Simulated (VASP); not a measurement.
A calculation with VASP 6.6.1 of CuNi (native input, structure from a POSCAR):

Contents of INCAR:

```
PREC = Accurate ; ENCUT = 500
EDIFF = 1E-6 ; ISMEAR = 0
SIGMA = 0.05 ; LREAL = False
LASPH = True ; NELM = 150
ALGO = Fast ; ISIF = 2
LWAVE = False ; LCHARG = False
ISPIN = 2 ; MAGMOM = 0.6 1
LORBIT = 11 ; LMAXMIX = 4
GGA = PS ; NBANDS = 22
```

Contents of KPOINTS:

```
regular mesh
0
Gamma
  12 12 7
```

File POSCAR:

```
CuNi
2.4716
    0.999985517964      0.000000000000      0.000000000000
   -0.499992758982      0.866012861992      0.000000000000
    0.000000000000      0.000000000000      1.658833832335
Cu Ni
1 1
Direct
    0.0000000000      0.0000000000      0.5000000000
    0.6666666667      0.3333333333      0.0000000000
```

Potentials or basis: VASP PAW PBE potentials, release 64 (Cu, Ni).

Command:

```sh
$ cat potpaw_PBE.64/Cu/POTCAR potpaw_PBE.64/Ni/POTCAR > POTCAR
$ mpirun -np 1 vasp_std > vasp.out
```

The cell comes from a database or a generator and needn't be the stable form of this composition.

Task: Write the same calculation in another form: ASE script, structure from a POSCAR.

Result: As run:

Contents of run.py:

```python
from ase.calculators.vasp import Vasp
from ase.dft.bandgap import bandgap
from ase.io import read

atoms = read('POSCAR')
atoms.set_initial_magnetic_moments([0.6, 1.0])
calc = Vasp(
    directory='calc',
    xc='pbesol',
    pp='PBE',
    setups='minimal',
    prec='Accurate',
    encut=500,
    ediff=1e-06,
    ismear=0,
    sigma=0.05,
    lreal=False,
    lasph=True,
    nelm=100,
    algo='Normal',
    isif=2,
    lwave=False,
    lcharg=True,
    ispin=2,
    lorbit=11,
    lmaxmix=4,
    lelf=True,
    lvhar=True,
    kpts=[12, 12, 7],
    gamma=True,
    nbands=22,
)
atoms.calc = calc

print('energy (eV):', atoms.get_potential_energy())
print('free energy (eV):', atoms.get_potential_energy(force_consistent=True))
print('forces (eV/A):')
print(atoms.get_forces())
print('stress (eV/A^3, Voigt):', atoms.get_stress())
print('Fermi level (eV):', calc.get_fermi_level())
print('moment (muB):', atoms.get_magnetic_moment())
print('site moments (muB):', atoms.get_magnetic_moments())
gap, top, bottom = bandgap(calc)
print('band gap (eV):', gap, 'from (spin, k, band)', top, 'to', bottom)
```

Contents of POSCAR:

```
CuNi
1.0
    2.4715642062      0.0000000000      0.0000000000
   -1.2357821031      2.1404373897      0.0000000000
    0.0000000000      0.0000000000      4.0999737000
Cu Ni
1 1
Direct
    0.0000000000      0.0000000000      0.5000000000
    0.6666666667      0.3333333333      0.0000000000
```

Potentials or basis: VASP PAW PBE potentials, release 64 (Cu, Ni).

The run is started by

```bash
$ python run.py
```

Both were run:

|  | native input, structure from a POSCAR | ASE script, structure from a POSCAR |
| --- | --- | --- |
| Pressure | -1.1 GPa | -0.9 GPa |
| Band gap on the k mesh | none (metal or under the smearing width) | none (metal or under the smearing width) |
| Net moment | 0.00 μB per cell | 0.00 μB per cell |
| Valence electrons inside the program's atomic spheres | Cu 10.10; Ni 9.35 | Cu 10.10; Ni 9.35 |

Keys that steer only the numerical path or the files written may differ.

Caveat: the PAW data sets were made with another functional, which shifts forces and pressure a little.

Time and hardware: of two timed runs behind this (PBEsol single point; inputs of 2 atoms), the shorter needed 2 min of wall time and the longer 2.2 min, on one MPI rank of Intel Xeon Platinum 8175M (Skylake/Cascade Lake). The hosts were shared, so the times are rough.
